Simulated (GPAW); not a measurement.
A run of GPAW 26.7.0 is set up as follows.

File run.py:

```python
from ase.calculators.mixing import SumCalculator
from ase.eos import EquationOfState
from ase.io import Trajectory, read
from ase.units import GPa
from dftd4.ase import DFTD4
from gpaw import GPAW, PW

atoms = read('BaS.cif')

traj = Trajectory('eos.traj', 'w')
volumes, energies = [], []
for x in [0.94, 0.96, 0.98, 1.0, 1.02, 1.04, 1.06]:
    a = atoms.copy()
    a.set_cell(atoms.cell * x**(1 / 3), scale_atoms=True)
    calc = GPAW(mode=PW(600),
                xc='MGGA_X_SCAN+MGGA_C_SCAN',
                kpts={'size': (7, 7, 7), 'gamma': True},
                occupations={'name': 'fermi-dirac', 'width': 0.05},
                nbands=16,
                convergence={'density': 1e-05, 'energy': 1e-05},
                maxiter=150,
                txt=f'eos-{x:.2f}.txt')
    a.calc = SumCalculator([calc, DFTD4(method='scan')])
    energies.append(a.get_potential_energy())
    volumes.append(a.get_volume())
    p = -a.get_stress()[:3].mean() / GPa
    calc.write(f'eos-{x:.2f}.gpw')
    traj.write(a)
    print(f'{x:.2f} {volumes[-1]:10.4f} A^3 {energies[-1]:14.6f} eV {p:9.3f} GPa', flush=True)

v0, e0, B = EquationOfState(volumes, energies, eos='birchmurnaghan').fit()
print(f'V0 = {v0:.4f} A^3, E0 = {e0:.6f} eV, B0 = {B / GPa:.2f} GPa')
```

File BaS.cif:

```cif
data_BaS
_cell_length_a 4.51664456
_cell_length_b 4.51664456
_cell_length_c 4.51664456
_cell_angle_alpha 60.00000000
_cell_angle_beta 60.00000000
_cell_angle_gamma 60.00000000
_space_group_name_H-M_alt 'P1'
_space_group_name_Hall 'P 1'
_space_group_IT_number 1
loop_
_space_group_symop_operation_xyz
'x,y,z'
loop_
_atom_site_label
_atom_site_type_symbol
_atom_site_symmetry_multiplicity
_atom_site_Wyckoff_symbol
_atom_site_fract_x
_atom_site_fract_y
_atom_site_fract_z
_atom_site_occupancy
Ba1 Ba 1 a 0.0000000000 0.0000000000 0.0000000000 1
S1 S 1 a 0.5000000000 0.5000000000 0.5000000000 1
```

Potentials or basis: GPAW PAW data sets (gpaw-data 1.2.1), pw.

Launch:

```console
$ OMP_NUM_THREADS=1 python run.py
```

What does it give for the equilibrium volume?

33.06 Å³/atom (rough: see the caveat).

Predict the bulk modulus.

46 GPa (rough).

Energy against volume, from the lowest point:
```tsv
volume (Å³/atom)	energy (meV/atom)
30.622	29.67
31.273	15.20
31.925	5.86
32.576	0.93
33.228	0.00
33.879	2.62
34.531	8.46
```

Caveat: the PAW data sets were made with another functional, which shifts forces and pressure a little. Spin-orbit coupling is left out, which matters for the levels of Ba.

Timing: a run of the SCAN+D4 equation of state behind this (2 atoms in its input) took 6.7 min of wall time on one thread of Intel Xeon Platinum 8488C (Sapphire Rapids). The host was shared with other jobs.
